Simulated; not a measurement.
Bi2MoO6 (Cmce) from a database structure was put through the program (plane waves). The geometry is the r2SCAN minimum.

The cell given to it:
```xyz
18
Lattice="2.6876 -8.3145 0.0000 2.6876 8.3145 0.0000 0.0000 0.0000 5.3864" Properties=species:S:1:pos:R:3 pbc="T T T"
Bi    2.6876    5.4440    2.8170
Bi    2.6876   -5.4440    2.5693
Bi    2.6876    2.8705    0.1239
Bi    2.6876   -2.8705    5.2625
Mo    0.0000    0.0000    0.0000
Mo    2.6876    0.0000    2.6932
O     2.6876   -6.4871    0.4135
O     2.6876   -1.8274    3.1067
O     4.0314   -4.1586    1.3466
O     4.0314   -0.3116    1.3466
O     1.3438    4.1586    4.0398
O     4.0314    0.3116    4.0398
O     2.6876    1.8274    2.2796
O     1.3438    0.3116    4.0398
O     1.3438   -0.3116    1.3466
O     2.6876    6.4871    4.9728
O     4.0314    4.1586    4.0398
O     1.3438   -4.1586    1.3466
```

What the program printed (shortened):
```
scf.n_extra_bands = 8 over 80 filled bands (N_el = 160.0): the run solves 88 bands
Pseudopotential: Bi, paw, valence charge 15, recommended cutoff 420 eV
Pseudopotential: Mo, paw, valence charge 14, recommended cutoff 420 eV
Pseudopotential: O, paw, valence charge 6, recommended cutoff 420 eV
Crystal: 18 atoms, lattice volume = 240.726 Å³
Basis set: ecut = 420 eV, 4697 PW (Γ)
Symmetry: 8 space group operations
Space group: Cmce (ITA 64)
k-points: 52 of 216
preconditioner: auto → Resta (q_TF=auto, 2.549 Å⁻¹)  ε∞=5.3  [insulator: Δε(μ)=0.439 eV  σ=0.020 eV  ℏωp=28.7 eV]
SCF converged after 9 iterations
Free energy (F): -66305.636064 eV
Internal energy: -66305.636050 eV  (E = F + TS)
E sigma→0 (E₀):  -66305.636057 eV
Entropy (-TS):   -0.000014 eV (-0.001 meV/atom)
Fermi energy:    9.973755 eV
--- Per-component energies (eV) ---
  E_band       = -640.574430
  E_kinetic    = 4181.691266
  E_local      = -11757.052625
  E_nonlocal   = 3111.034916
  E_hartree    = 3923.609470
  E_xc         = -1859.147473
  E_vxc        = -2165.838241
  E_paw        = -50947.970090
  E_vpaw       = -1857.656597
  E_ewald      = -12957.828756
  E_smearing   = -0.000014
--- Forces (eV/Å), atoms counted from 1 ---
  atom   1  Bi      0.00000      0.31877    -0.14910
  atom   2  Bi      0.00000    -0.31877      0.14910
  atom   3  Bi      0.00000    -0.31877    -0.14910
  atom   4  Bi      0.00000      0.31877      0.14910
  atom   5  Mo      0.00000      0.00000      0.00000
  atom   6  Mo      0.00000      0.00000      0.00000
  atom   7  O       0.00000      0.24893      0.02263
  atom   8  O       0.00000    -0.24893      0.02263
  atom   9  O       0.00000      0.16621      0.00000
  atom  10  O       0.00000    -0.07347      0.00000
  atom  11  O       0.00000    -0.16621      0.00000
  atom  12  O       0.00000      0.07347      0.00000
  atom  13  O       0.00000      0.24893    -0.02263
  atom  14  O       0.00000      0.07347      0.00000
  atom  15  O       0.00000    -0.07347      0.00000
  atom  16  O       0.00000    -0.24893    -0.02263
  atom  17  O       0.00000    -0.16621      0.00000
  atom  18  O       0.00000      0.16621      0.00000
--- Stress (GPa, compression-positive) ---
        4.758395       0.000000       0.000000
        0.000000       5.327679       0.000000
        0.000000       0.000000       5.162622
  P = ⅓ Tr σ = 5.0829 GPa (50.829 kbar)
--- Band table (eV; the first three rows and the last of 52) ---
  k-point 0: bands = […, 9.1518, 9.2552, 9.3110, 9.3450, 9.5561, 9.6851, 10.0949, 12.0947, 12.2399, 12.2747, …]
  k-point 1: bands = […, 9.1324, 9.2209, 9.2857, 9.4785, 9.5018, 9.5857, 10.5492, 12.1165, 12.2603, 12.4109, …]
  k-point 2: bands = […, 9.1990, 9.2070, 9.3139, 9.3153, 9.3321, 9.4776, 11.3978, 12.2917, 12.3291, 12.5060, …]
  k-point 51: bands = […, 9.0962, 9.0962, 9.2476, 9.2476, 9.3705, 9.3705, 12.2589, 12.2589, 12.5587, 12.5587, …]
```

**Question.** Reconstruct the input, leaving the band path aside.

**Answer.**
```yaml
crystal:
  # lattice and atoms as above
kpoints:
  mp_grid: { grid: [6, 6, 6] }
hamiltonian:
  xc: pbe
scf:
  occupations: { method: fermi_dirac, width: 0.02 }
  n_extra_bands: 8
output:
  forces: true
  stress: true
  eigenvalues: true
```
There is no exchange loop, so no exact exchange. The compression on the r2SCAN cell fits PBE, which tends to larger cells. A single point prints forces and stress when the output block asks for them. Close relatives of this functional can't be ruled out from these lines alone. Keys that only write grids to files are left aside. Keys that aren't typed take their defaults; thresholds and the kind of smearing can't be read off these lines.

Wall time 12 s on 1 × NVIDIA H100 80GB HBM3 with 2 threads of AMD EPYC 7R13 Processor (Zen 3) (shared host), load about 1.3 per core; peak host memory 1.6 GiB.

The values are computed, spin-unpolarised, and not measurements.

Spin-orbit coupling is left out; in compounds of Pb, Bi, Tl or Hg it can lower a gap by up to about 1 eV, split its edges or invert the bands.
